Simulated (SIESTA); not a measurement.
**PtRh under changes of volume**

One of the cells (14.557 Å³/atom); the others are scaled copies at fixed shape and fractional positions:

```xyz
2
Lattice="1.3703 0.7911 4.4762 -1.3703 0.7911 4.4762 0.0000 -1.5822 4.4762" Properties=species:S:1:pos:R:3 pbc="T T T"
Pt    0.0000    0.0000    0.0000
Rh    0.0000    0.0000    6.7144
```

The cell comes from a database or a generator and needn't be the stable form of this composition.

```yaml
Program: SIESTA 5.4.2
Functional: PBEsol
Potentials_or_basis: PseudoDojo 0.4 standard (PBEsol files)
Basis: DZP (energy shift 0.003 Ry; two zetas on semicore shells)
Grid_cutoff: 800 Ry
Energy_shift: 0.003 Ry
k_mesh: 11 × 11 × 11
Occupations: fermi-dirac, width 0.05 eV
Spin: no spin polarisation
```

```csv
volume (Å³/atom),energy over the lowest point (meV/atom),pressure (GPa)
13.684,42.37,18.9
13.975,15.60,11.1
14.266,1.97,4.3
14.557,0.00,-1.8
14.848,8.53,-7.2
15.140,26.23,-11.9
15.431,?,?
```

Task: What does the run at 15.431 Å³/atom give?

Result: Energy over the lowest point 51.94 meV/atom; pressure -16.0 GPa.

Worked out: A Birch-Murnaghan fit of order 3 (a polynomial in V^(-2/3)) to the other rows has its minimum at 14.46 Å³/atom with B0 = V·E''(V) = 295 GPa and B' = 4.9 at fixed shape and positions, which overstates the stiffness. It gives 52.13 meV/atom at 15.431 Å³/atom, against the run's 51.94, and -dE/dV = -16.3 GPa, against -16.0.

Energies are extrapolated to zero smearing.

Caveats: short orbitals over semicore shells can move pressures by several GPa; the basis of atomic orbitals isn't converged, which shifts pressures, moduli and gaps.

Time and hardware: 7 timed runs behind this (PBEsol single point; inputs of 2 atoms) took 2.5 to 3.2 min of wall time each (median 2.9 min), on one thread of Intel Xeon 6975P-C (Granite Rapids). Launch command of the longest: `siesta PtRh.fdf > PtRh.out 2>&1`. The hosts were shared with other jobs, which can slow a run.
